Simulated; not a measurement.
Level of theory: DFT PBE, scalar-relativistic, plane waves, PAW. Settings: cutoff 420 eV, Γ-centred meshes no coarser than 0.19 Å⁻¹ for metals and 0.3 Å⁻¹ for insulators (2π included), Gaussian smearing.

These are static lattice energies at zero pressure. Larger cells and other orderings weren't all tried, so the list isn't exhaustive. The k mesh leaves about 4 meV/atom of noise in metals. No run is spin-polarised.

4 distinct structures were compared, and only named types are asked about.

Task: Which is lower for Ca2Cu, the cubic Laves (C15) or the rutile structure, and by how much?

Result: The rutile structure, by 761 meV/atom. It takes 33.4 Å³/atom against 33.8.

Timing: 6 of the runs behind this (PBE cell relaxation) needed 4.4 s to 19 min of wall time each (median 28 s), on one thread of various AMD EPYC, Arm Neoverse and Intel Xeon processors. Shared hosts; development build.
